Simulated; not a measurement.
Crystal: YbTlS2.

```
CELL_PARAMETERS angstrom
2.04585 1.18117 6.75263
-2.04585 1.18117 6.75263
0.00000 -2.36234 6.75263
ATOMIC_POSITIONS crystal
Tl 0.50000 0.50000 0.50000
Yb 0.00000 0.00000 0.00000
S 0.74229 0.74229 0.74229
S 0.25771 0.25771 0.25771
```

The cell is a database's computed one.

- Program: an electronic-structure code
- Task: single point
- Functional: PBE
- Potentials or basis: built-in PAW
- Cutoff: 420 eV (not typed: the program's choice for these potentials)
- k mesh: 8 × 8 × 8
- Occupations: fermi-dirac, width 0.05 eV
- Spin: collinear spin, ferromagnetic start
- Starting moments: [0.0, 1.0, 0.0, 0.0] μB

On this cell: pressure 1.1 GPa; largest force 0.810 eV/Å; net moment 0.42 μB per cell; site moments Tl +0.01; Yb +0.36; S +0.02 μB; band gap on the k mesh none (metal or under the smearing width).

The same run follows on a disturbed copy (atoms moved at random, drawn with an rms of 0.05 Å):

```
Tl Yb S
1.0
     2.04585    1.18117    6.75263
    -2.04585    1.18117    6.75263
     0.00000   -2.36234    6.75263
Tl Yb S
1 1 2
Direct
  0.49466 0.50199 0.50059
  0.99394 0.99995 0.00611
  0.75151 0.75475 0.72611
  0.24658 0.26168 0.26113
```

Q: What does the disturbed cell give?

A: The energy (extrapolated to zero smearing) moves by +17.2 meV/atom; pressure 1.0 GPa; largest force 1.023 eV/Å; net moment 0.39 μB per cell; site moments Tl +0.01; Yb +0.34; S +0.02 μB; band gap on the k mesh none (metal or under the smearing width).

Forces in eV/Å, atoms in the order of the input:
```
Tl  -0.002  0.040  0.111
Yb  -0.024  0.161 -0.067
S   -0.033 -0.260 -0.989
S    0.060  0.060  0.945
```

Stress tensor (GPa, compression positive):
```
 0.26  0.01 -0.05
 0.01  0.18 -0.22
-0.05 -0.22  2.62
```

Caveats: without U or exact exchange the f levels are misplaced, which can close gaps and shift moments and volumes.

Of two timed runs behind this (PBE single point; inputs of 4 atoms), the shorter took 46 s of wall time and the longer 5.5 min, on one thread of Intel Xeon at 2.3 GHz. Launch command: `dft run input.yaml --threads 1 --pin off --max-ram 3584MiB --backend cpu --events-out ev --progress --plain --runs-dir out`. The hosts were shared with other jobs. The program was a development build.
